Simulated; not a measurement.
How LiBeSb stores the work of compression

These are results of DFT PBE, scalar-relativistic, plane waves, PAW, not measurements. (420 eV cutoff, 9×9×4 k-mesh, Gaussian smearing of 0.02 eV, no spin polarisation)

The relaxed crystal:

```
CELL_PARAMETERS angstrom
4.16451 0.00000 0.00000
-2.08225 3.60657 0.00000
0.00000 0.00000 6.77056
ATOMIC_POSITIONS crystal
Li 0.00000 0.00000 0.15261
Li 0.00000 0.00000 0.65261
Be 0.33333 0.66667 0.00729
Be 0.66667 0.33333 0.50729
Sb 0.33333 0.66667 0.39010
Sb 0.66667 0.33333 0.89010
```

Cell and atoms were relaxed at each target pressure within the start's symmetry (P6_3mc), at zero temperature; other phases can be more stable under pressure. H = E + PV with P the target; E is the free energy at the smearing used, whose derivative the pressure is, per atom and counted from zero pressure. The mesh named is that at zero pressure; some other pressures ran on another.

Spin-orbit coupling is left out, which matters for the bands and energies of heavy elements.

```csv
P (GPa),V (Å³/atom),E − E0 (meV),H − H0 (meV)
0,16.949,0.0,0.0
3,16.154,7.2,309.7
8,15.138,41.2,797.1
15,14.092,115.0,1434.3
30,12.595,319.6,2677.9
60,10.856,791.5,4857.1
```

Thermodynamics gives dH/dP = V along a relaxed path. Integrate V over P by the trapezoid rule and compare with the computed enthalpies.

With 1 eV/Å³ = 160.22 GPa, each step adds the mean volume times ΔP / 160.22:
| P (GPa) | ∫V dP (meV) | H − H0 (meV) | difference (meV) |
| --- | --- | --- | --- |
| 3 | 309.9 | 309.7 | 0.2 |
| 8 | 798.2 | 797.1 | 1.1 |
| 15 | 1436.7 | 1434.3 | 2.4 |
| 30 | 2685.9 | 2677.9 | 8.0 |
| 60 | 4881.5 | 4857.1 | 24.4 |

V(P) curves upward, so the trapezoid rule runs high; integrating a smooth curve through the same points puts that excess at about 24.1 meV at 60 GPa, against the 24.4 meV found.

At 60 GPa, how much of the enthalpy change is stored energy and how much is the PV term?

E rises by 792 meV/atom and PV is 60 × 10.856 / 160.22 = 4066 meV/atom, so PV makes 84 % of ΔH. So between rival structures at high pressure a small difference in volume can outweigh the difference in energy: 1 % of this volume is worth 40.7 meV/atom at this pressure.

What bulk modulus do the lowest pressures give, and how is the compression shared among the axes?

From the pressures that the runs reached, -3.00 GPa (18.015 Å³) and 3.00 GPa (16.154 Å³), B = −ΔP/Δln V = 6.00 / 0.1090 = 55 GPa, a mean over that range. The linear compressibilities −Δln(length)/ΔP are 5.71 along a, 5.71 along b, 6.73 along c (in TPa⁻¹). With fixed angles they add up to 1/B: 18.16 against 18.16. Softest: c, at 37 % of the volume change per axis.

The gap is 0.933 eV at -3.00 GPa and 0.846 eV at 3.00 GPa. What pressure coefficient and volume deformation potential follow?

dE_g/dP = -14.5 meV/GPa, and a_V = dE_g/d ln V = −B dE_g/dP = 0.80 eV. A gap that closes or barely moves under pressure is usual where the conduction edge lies away from the zone centre, has d character, or where the bands broaden faster than they shift. If the edges move to other points of the zone within the range, this is a mean of two slopes. Gaps are Kohn–Sham gaps over the whole zone.

Cost: 13 of the runs behind this (inputs of 6 atoms) took 14 to 78 s of wall time each (median 24 s), on one thread of Intel Xeon 6975P-C (Granite Rapids), where recorded. For example: PBE cell relaxation, 26 s. Some hosts were shared with other jobs. The program was a development build.
